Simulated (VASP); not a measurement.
Crystal: AlP.

```xyz
2
Lattice="0.0000 2.7255 2.7255 2.7255 0.0000 2.7255 2.7255 2.7255 0.0000" Properties=species:S:1:pos:R:3 pbc="T T T"
P     4.0882    4.0882    4.0882
Al    0.0000    0.0000    0.0000
```

Base run:

* Program: VASP 6.6.1
* Functional: PBE0
* Potentials or basis: VASP PAW PBE potentials, release 64 (P, Al)
* Cutoff: 520 eV
* k mesh: 6 × 6 × 6
* Occupations: gaussian, width 0.02 eV
* Spin: no spin polarisation

Its results: band gap on the k mesh 2.94 eV, indirect (least direct gap 4.96 eV); pressure 0.9 GPa.

Q: After a change of settings the same cell gave: band gap on the k mesh 2.28 eV, indirect (least direct gap 4.29 eV); pressure 1.0 GPa. Which change was it?
A. functional from PBE0 to HSE03
B. functional from PBE0 to r2SCAN-EpsX
C. functional from PBE0 to HSE06

A: C.

Caveats: the PAW data sets were made with another functional, which shifts forces and pressure a little.

Cost: 4 timed runs behind this (inputs of 2 atoms) needed 2.8 to 5 min of wall time each, on 4 MPI ranks of Intel Xeon Platinum 8259CL (Skylake/Cascade Lake). The hosts were shared, so the times are rough.
